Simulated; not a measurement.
# A series in volume scale on PbS

All results are calculated. Free energy against uniform scaling of the volume at fixed shape and fractions; periodic cell, basis, potentials, k mesh and filling as listed.

The cell before it is scaled or strained (space group Cmcm, No. 63):
```
cell vectors (Å)
   2.0800    -5.9913     0.0000
   2.0800     5.9913     0.0000
   0.0000     0.0000     4.2793
atoms (fractions of the cell vectors)
Pb  0.86944  0.13056  0.75000
Pb  0.13056  0.86944  0.25000
S   0.64520  0.35480  0.75000
S   0.35480  0.64520  0.25000
```

Settings of every row: functional PBEsol; dispersion none; potentials PAW; wave cutoff 500 eV; density cutoff 2000 eV; k mesh 6x6x6; k shift 0x0x0; occupations fixed; smearing width 0 eV; spin none.

Limits: no spin-orbit coupling, which can matter with elements this heavy; the cell comes from a prototype or a list of computed structures and needn't be the stable phase.

| row | volume scale | V (Å³/atom) | energy above lowest point (meV/atom) | pressure (GPa) |
| --- | --- | --- | --- | --- |
| 1 | 0.92 | 24.531 | 11.2 | 3.14 |
| 2 | 0.9467 | 25.243 | 1.6 | 1.21 |
| 3 | 0.9733 | 25.952 | 0 | -0.44 |
| 4 | 1 | 26.664 | 5.2 | -1.87 |
| 5 | 1.0267 | 27.376 | 16.3 | -3.1 |
| 6 | 1.0533 | 28.085 | 32.5 | -4.16 |
| 7 | 1.08 | 28.797 | ? | ? |

Question: what energy above lowest point and pressure should row 7 give?

Worked fit of energy above lowest point. Take u = (V_r/V)^(2/3) − 1 with V_r = 26.308 Å³ an atom, which is twice the finite (Eulerian) strain; such expansions in the strain, on which the Birch-Murnaghan equation of state is built, carry the rest volume and the bulk modulus. The shown rows have u = 0.04773, 0.02793, 0.00912, -0.00892, -0.02618, -0.04264. Least squares give energy above lowest point = 1.79 − 288 × u + 10152 × u² meV/atom; a straight line predicts inner rows, each left out in turn, worse (root mean square 8 against 0.055 meV/atom). The rows lie off it by 0.0, -0.1, 0.0, 0.0, 0.0, 0.0. Its lowest point lies at u = 0.0142, or V = 25.76 Å³ an atom, and the curvature there gives the bulk modulus at fixed shape and fractions, B = (4/9)(1 + u)² E″(u)/V = 57.7 GPa. Letting shape and atoms relax would as a rule lower it, by much in layered, chain or molecular crystals. The withheld row has u = -0.05849, so the fit gives 1.79 − 288 × (-0.05849) + 10152 × (-0.05849)² = 53.4 meV/atom.

The calculation gave 53 meV/atom. The fit lies 0.4 meV/atom (0.75 % of the column's range) above it; its largest miss of a shown row is 0.1 meV/atom. This row lies beyond the range of the fit.

Worked fit of pressure. Take u = (V_r/V)^(2/3) − 1 with V_r = 26.308 Å³ an atom, which is twice the finite (Eulerian) strain; such expansions in the strain, on which the Birch-Murnaghan equation of state is built, carry the rest volume and the bulk modulus. The shown rows have u = 0.04773, 0.02793, 0.00912, -0.00892, -0.02618, -0.04264. Least squares give pressure = −1.181 + 79.08 × u + 227.6 × u² + 260 × u³ GPa; a parabola predicts inner rows, each left out in turn, worse (root mean square 0.0077 against 0.0017 GPa). All shown rows lie on it to the printed digit. The pressure vanishes at u = 0.0143, or V = 25.75 Å³ an atom, and there the bulk modulus at fixed shape and fractions is B = −V dP/dV = (2/3)(1 + u) dP/du = 58 GPa. Letting shape and atoms relax would as a rule lower it, by much in layered, chain or molecular crystals. The withheld row has u = -0.05849, so the fit gives −1.181 + 79.08 × (-0.05849) + 227.6 × (-0.05849)² + 260 × (-0.05849)³ = -5.08 GPa.

The calculation gave -5.07 GPa. The fit lies 0.01 GPa (0.12 % of the column's range) below it, one unit of the last digit. This row lies beyond the range of the fit.

Timing: 7 timed runs behind this (inputs of 4 atoms) took 6.8 to 8.1 s of wall time each (median 7.9 s), on one thread of Arm Neoverse V1. The hosts were shared, so the times are rough. The program was a development build.
